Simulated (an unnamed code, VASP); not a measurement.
## TiNi: VASP beside the unnamed code

```
CELL_PARAMETERS angstrom
2.86435 0.00000 0.00000
0.00000 4.07864 0.00000
-0.64025 0.00000 4.59165
ATOMIC_POSITIONS crystal
Ni 0.03870 0.75000 0.17480
Ni 0.96130 0.25000 0.82520
Ti 0.58870 0.25000 0.28160
Ti 0.41130 0.75000 0.71840
```

Change from the starting cell: volume scaled by 0.98.

Alike in both runs: task single point; functional PBE; k mesh 9 × 7 × 6; occupations fermi-dirac, width 0.05 eV; collinear spin, ferromagnetic start.

```csv
,VASP,unnamed code
version,VASP 6.6.1,unnamed code
potentials or method,"VASP PAW PBE potentials, release 64 (Ni, Ti_sv)",unnamed-code PAW
plane-wave cutoff (eV),520,420
valence electrons in the cell,44,60
```

|  | VASP | unnamed code | unnamed code less VASP |
| --- | --- | --- | --- |
| gap on the k mesh at the Fermi level (eV) | none | none | - |
| pressure (GPa) | 4.1 | 4.3 | +0.18 |
| largest component of the traceless stress (GPa) | 1.06 | 1.06 | +0.003 |
| rms of the force components (eV/Å) | 0.081 | 0.083 | +0.0021 |
| net moment per atom (μB) | 0.00 | 0.00 | 0.000 |

Atom by atom the forces differ by 0.005 eV/Å (rms over components). A gap of «none» marks a metal or a gap that the smearing closes. The two sets of potentials don't hold the same shells in valence.

Caveats: the starting moments weren't kept (unnamed code).

Run times:

|  | VASP | unnamed code |
| --- | --- | --- |
| wall time | not given | 9.7 s |
| run on | 1 core | 2 threads |
| processor | Intel Xeon Platinum 8488C (Sapphire Rapids) | Intel Xeon Platinum 8581C (Emerald Rapids) |
| launch command | `mpirun -np 1 vasp_std > vasp.out` | `dft run input.yaml --threads 2 --pin off --max-ram 5120MiB --backend cpu --events-out ev --progress --plain --runs-dir out` |

Each time is that of a single run on a host shared with other jobs, which can slow it. A time includes anything else that the run computed. The unnamed code was a development build. These times show the scale of the cost.
